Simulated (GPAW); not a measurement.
TaN:

```
Ta N
1.0
     2.92177    0.00000    0.00000
    -1.46088    2.53033    0.00000
     0.00000    0.00000    5.91652
Ta N
2 2
Direct
  0.00000 0.00000 0.50000
  0.00000 0.00000 0.00000
  0.33333 0.66667 0.25000
  0.66667 0.33333 0.75000
```

The cell comes from a database or a generator and needn't be the stable form of this composition.

| Property | Result |
| --- | --- |
| Program | GPAW 26.7.0 |
| Task | relaxation of cell and atoms |
| Functional | RPBE |
| Dispersion | D4 |
| Potentials or basis | the program's PAW data sets (release 1.2.1) made for this functional |
| Cutoff | 800 eV |
| Basis | pw |
| k mesh | 7 × 7 × 4 |
| Occupations | fermi-dirac, width 0.05 eV |
| Spin | no spin polarisation |

At the start: pressure -5.7 GPa; volume 10.94 Å³/atom.

Task: Where does the relaxation end?

Result: Over 5 steps the energy falls by 3.4 meV/atom and the volume is 10.74 Å³/atom (-1.8 %); space group P6_3/mmc (No. 194, to 0.05 Å).

The path:
```
step  energy change (eV)  largest force (eV/Å)  pressure (GPa)  volume (Å³)
   1              0.0000                0.0000           -5.74        43.74
   2             -0.0055                0.0001           -4.45        43.56
   3             -0.0131                0.0001            0.30        42.92
   4             -0.0133                0.0000            0.17        42.93
   5             -0.0137                0.0000           -0.06        42.95
```

Final structure:
```
Ta N
1.0
     2.89842    0.00000    0.00000
    -1.44921    2.51011    0.00000
     0.00000    0.00000    5.90394
Ta N
2 2
Cartesian
  0.0000 0.0000 2.9520
  0.0000 0.0000 0.0000
  0.0000 1.6734 1.4760
  1.4492 0.8367 4.4280
```

Caveat: the real-space grid changes only in steps as the cell moves; pairwise dispersion overbinds metals, which lowers pressure and volume.

Time and hardware: the RPBE+D4 cell relaxation behind this (4 atoms in its input) needed 4.4 min on one thread of Arm Neoverse V2. The host was shared, so the time is rough.
